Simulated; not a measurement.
## MoSe2: levels along high-symmetry lines

```yaml
crystal:
  lattice:
    - [1.64600, 0.95032, 6.46400]
    - [-1.64600, 0.95032, 6.46400]
    - [0.00000, -1.90064, 6.46400]
  atoms:
    - { symbol: Mo, position: [0.66670, 0.66670, 0.66670] }
    - { symbol: Se, position: [0.25037, 0.25037, 0.25037] }
    - { symbol: Se, position: [0.41670, 0.41670, 0.41670] }
```

Atoms are numbered in the order listed.

The cell comes from COD entry 1528933, which wasn't checked; take it as a given geometry.

Computed with DFT, PBE, all-electron LAPW, scalar-relativistic.

Settings: a Γ-centred 13×13×13 k mesh, Fermi–Dirac smearing of 0.08 eV, basis error target 1 meV/atom, no spin polarisation.

Points in fractions of the reciprocal vectors of this cell: Γ (0, 0, 0), T (-0.5, -0.5, -0.5), H2 (-0.5, -0.181, -0.819), H0 (-0.181, 0.181, -0.5), L (0, 0, -0.5), S0 (0, 0.341, -0.341), S2 (-0.341, 0, -0.659), F (-0.5, 0, -0.5). The path joins them by straight lines in the order Γ–T–H2–H0–L–Γ–S0–S2–F; legs that retrace an earlier one aren't tabulated. Energies are in eV from the top of the valence band.

Q: Metal or insulator at this level of theory?

A: An insulator or semiconductor: gap 0.87 eV, indirect from T (-0.5, -0.5, -0.5) to the line H0 (-0.181, 0.181, -0.5)–L (0, 0, -0.5).

Q: Tabulate bands 35 to 42, counted from the lowest band of the run, along the path.

A: 
| k (1/Å) | point | band 35 | band 36 | band 37 | band 38 | band 39 | band 40 | band 41 | band 42 |
| --- | --- | --- | --- | --- | --- | --- | --- | --- | --- |
| 0.00 | Γ | -2.92 | -1.87 | -1.87 | -1.09 | -0.90 | 2.36 | 2.36 | 2.83 |
| 0.07 |  | -2.93 | -1.87 | -1.87 | -1.36 | -0.68 | 2.36 | 2.36 | 2.83 |
| 0.14 |  | -2.93 | -1.87 | -1.87 | -1.75 | -0.45 | 2.38 | 2.38 | 2.81 |
| 0.21 |  | -2.93 | -2.16 | -1.86 | -1.86 | -0.27 | 2.39 | 2.39 | 2.79 |
| 0.28 |  | -2.93 | -2.56 | -1.86 | -1.86 | -0.15 | 2.42 | 2.42 | 2.76 |
| 0.35 |  | -2.94 | -2.93 | -1.85 | -1.85 | -0.06 | 2.44 | 2.44 | 2.73 |
| 0.42 |  | -2.94 | -2.94 | -1.85 | -1.85 | -0.02 | 2.46 | 2.46 | 2.70 |
| 0.49 | T | -2.94 | -2.94 | -1.85 | -1.85 | 0.00 | 2.46 | 2.46 | 2.70 |
| 0.66 |  | -3.16 | -2.85 | -2.00 | -1.78 | -0.15 | 2.20 | 2.48 | 2.55 |
| 0.83 |  | -3.69 | -2.62 | -2.49 | -1.66 | -0.59 | 1.79 | 2.10 | 2.30 |
| 1.01 |  | -4.13 | -3.24 | -2.39 | -1.61 | -1.13 | 1.59 | 1.69 | 2.18 |
| 1.18 |  | -4.22 | -3.88 | -2.58 | -1.70 | -1.33 | 1.47 | 1.77 | 2.09 |
| 1.36 |  | -4.14 | -3.98 | -3.18 | -1.93 | -1.18 | 1.70 | 1.95 | 2.03 |
| 1.53 |  | -4.18 | -3.88 | -3.82 | -2.26 | -0.87 | 1.31 | 2.18 | 2.51 |
| 1.70 | H2 | -4.63 | -4.11 | -3.56 | -2.54 | -0.59 | 0.91 | 2.17 | 2.81 |
| 1.75 |  | -4.66 | -4.11 | -3.54 | -2.56 | -0.58 | 0.90 | 2.17 | 2.80 |
| 1.80 |  | -4.67 | -4.11 | -3.52 | -2.57 | -0.57 | 0.89 | 2.17 | 2.80 |
| 1.85 |  | -4.68 | -4.11 | -3.51 | -2.58 | -0.57 | 0.88 | 2.17 | 2.79 |
| 1.90 |  | -4.68 | -4.11 | -3.51 | -2.58 | -0.57 | 0.88 | 2.17 | 2.79 |
| 1.94 |  | -4.67 | -4.11 | -3.52 | -2.57 | -0.57 | 0.89 | 2.17 | 2.80 |
| 1.99 |  | -4.66 | -4.11 | -3.54 | -2.56 | -0.58 | 0.90 | 2.17 | 2.80 |
| 2.04 | H0 | -4.63 | -4.11 | -3.56 | -2.54 | -0.59 | 0.91 | 2.17 | 2.81 |
| 2.14 |  | -4.68 | -4.04 | -3.46 | -2.59 | -0.59 | 0.88 | 2.15 | 2.73 |
| 2.24 |  | -4.59 | -3.74 | -3.45 | -2.50 | -0.69 | 1.00 | 2.16 | 2.56 |
| 2.34 |  | -4.58 | -3.53 | -3.21 | -2.35 | -0.81 | 1.16 | 2.13 | 2.49 |
| 2.44 |  | -4.61 | -3.56 | -2.64 | -2.21 | -0.91 | 1.30 | 1.97 | 2.68 |
| 2.53 |  | -4.64 | -3.57 | -2.16 | -2.05 | -0.99 | 1.39 | 1.83 | 3.00 |
| 2.63 |  | -4.66 | -3.56 | -2.09 | -1.61 | -1.09 | 1.40 | 1.77 | 3.33 |
| 2.73 | L | -4.67 | -3.55 | -2.08 | -1.34 | -1.22 | 1.40 | 1.76 | 3.44 |
| 2.89 |  | -4.65 | -3.49 | -2.03 | -1.46 | -1.31 | 1.43 | 1.64 | 3.41 |
| 3.05 |  | -4.55 | -3.31 | -1.87 | -1.60 | -1.57 | 1.40 | 1.55 | 3.23 |
| 3.21 |  | -4.10 | -3.03 | -1.93 | -1.58 | -1.48 | 1.21 | 1.78 | 2.85 |
| 3.37 |  | -3.44 | -2.67 | -2.31 | -1.28 | -1.10 | 1.29 | 2.09 | 2.41 |
| 3.53 |  | -2.77 | -2.64 | -2.30 | -1.13 | -0.74 | 1.77 | 2.12 | 2.43 |
| 3.69 |  | -2.85 | -2.18 | -1.99 | -1.10 | -0.74 | 2.21 | 2.45 | 2.47 |
| 3.85 | Γ | -2.92 | -1.87 | -1.87 | -1.09 | -0.90 | 2.36 | 2.36 | 2.83 |
| 4.03 |  | -2.82 | -2.26 | -2.05 | -1.08 | -0.72 | 2.16 | 2.33 | 2.54 |
| 4.22 |  | -2.90 | -2.59 | -2.56 | -1.13 | -0.74 | 1.56 | 2.01 | 2.25 |
| 4.40 |  | -3.65 | -3.19 | -2.33 | -1.30 | -1.05 | 1.05 | 1.83 | 2.17 |
| 4.59 |  | -4.46 | -3.49 | -2.64 | -1.53 | -1.23 | 0.90 | 1.72 | 2.38 |
| 4.77 |  | -4.30 | -3.54 | -3.33 | -2.03 | -1.03 | 1.11 | 1.80 | 2.43 |
| 4.96 |  | -4.30 | -4.01 | -3.45 | -2.46 | -0.73 | 1.01 | 2.16 | 2.40 |
| 5.15 | S0 | -4.68 | -4.11 | -3.51 | -2.58 | -0.57 | 0.88 | 2.17 | 2.79 |
| 5.19 |  | -4.69 | -4.11 | -3.50 | -2.58 | -0.57 | 0.88 | 2.17 | 2.79 |
| 5.24 |  | -4.70 | -4.10 | -3.51 | -2.58 | -0.57 | 0.88 | 2.16 | 2.79 |
| 5.29 |  | -4.70 | -4.10 | -3.51 | -2.58 | -0.57 | 0.88 | 2.16 | 2.79 |
| 5.33 |  | -4.70 | -4.10 | -3.51 | -2.58 | -0.57 | 0.88 | 2.16 | 2.79 |
| 5.38 |  | -4.70 | -4.10 | -3.51 | -2.58 | -0.57 | 0.88 | 2.16 | 2.79 |
| 5.43 |  | -4.69 | -4.11 | -3.50 | -2.58 | -0.57 | 0.88 | 2.17 | 2.79 |
| 5.47 | S2 | -4.68 | -4.11 | -3.51 | -2.58 | -0.57 | 0.88 | 2.17 | 2.79 |
| 5.56 |  | -4.42 | -4.08 | -3.59 | -2.54 | -0.62 | 0.98 | 2.24 | 2.77 |
| 5.65 |  | -4.26 | -3.79 | -3.65 | -2.50 | -0.71 | 1.13 | 2.36 | 2.66 |
| 5.73 |  | -4.26 | -3.70 | -3.25 | -2.49 | -0.78 | 1.28 | 2.28 | 2.76 |
| 5.82 |  | -4.29 | -3.67 | -2.71 | -2.49 | -0.84 | 1.39 | 2.09 | 3.02 |
| 5.91 |  | -4.33 | -3.59 | -2.56 | -2.14 | -0.92 | 1.42 | 1.95 | 3.07 |
| 6.00 |  | -4.36 | -3.51 | -2.61 | -1.68 | -1.04 | 1.38 | 1.90 | 2.98 |
| 6.08 | F | -4.37 | -3.47 | -2.64 | -1.41 | -1.18 | 1.35 | 1.89 | 2.93 |

Kohn–Sham gaps of semilocal functionals usually fall short of measured ones.

Timing: the run behind this (3 atoms in its input) took 3 min of wall time on one thread of Intel Xeon 6975P-C (Granite Rapids), with a peak memory of 1.2 GiB. Launch command: `dft run input.yaml --threads 1 --pin off --max-ram 4096MiB --backend cpu --events-out ev --progress --plain --runs-dir out`. The host was shared, and the program was a development build.
